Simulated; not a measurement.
Which way does LiBr + TlCl ⇌ LiCl + TlBr run?

Plane-wave DFT with scalar-relativistic PAW potentials, cutoff 420 eV, Γ-centred meshes chosen by cell and gap, Gaussian smearing with energies taken to zero width. Every cell was relaxed (cell and atoms) in a run of its own, within the symmetry of its start. Functional: PBEsol.

Total energies hold large constants for each element; a whole number of eV per atom of each element is taken off below, which cancels in a balanced reaction.

| compound | lowest structure computed | structures tried | V (Å³/atom) | gap on mesh (eV) | E (eV per formula unit, common shift removed) |
| --- | --- | --- | --- | --- | --- |
| LiBr | Fm-3m | 2 | 19.81 | 4.98 | -3.5873 |
| TlCl | Cmcm | 3 | 29.11 | 2.38 | -1.3368 |
| LiCl | Fm-3m | 2 | 16.22 | 6.35 | -3.4814 |
| TlBr | Cmcm | 3 | 32.08 | 2.06 | -1.7076 |

Task: Work out the reaction energy at 0 K.

Result: ΔE = E(LiCl) + E(TlBr) − E(LiBr) − E(TlCl) = -0.265 eV, or -26 kJ per mole of reaction (-66 meV/atom). The right side is lower: Li takes Cl and Tl takes Br. Pauling's electronegativities (Li 0.98, Tl 1.62; Br 2.96, Cl 3.16) would pair Li with Cl, the most ionic bond; the result follows that. All four are computed as solids; where they are solids at ordinary conditions entropy changes little. A lower structure that wasn't tried would shift the value, and mixed crystals may lie lower than either side. This functional puts TlCl lowest in Cmcm, which isn't its usual phase at room temperature. This functional puts TlBr lowest in Cmcm, which isn't its usual phase at room temperature.

Spin-orbit coupling is left out, which matters for the bands of heavy elements. For Tl, Pb and Bi spin-orbit coupling shifts energies too.

Cost: 4 timed runs behind this (PBEsol cell relaxation; inputs of 2 to 4 atoms) took 0.94 s to 1.7 min of wall time each, on 1 to 4 threads of various Arm Neoverse and Intel Xeon processors (where recorded). Some hosts were shared with other jobs. The program was a development build.
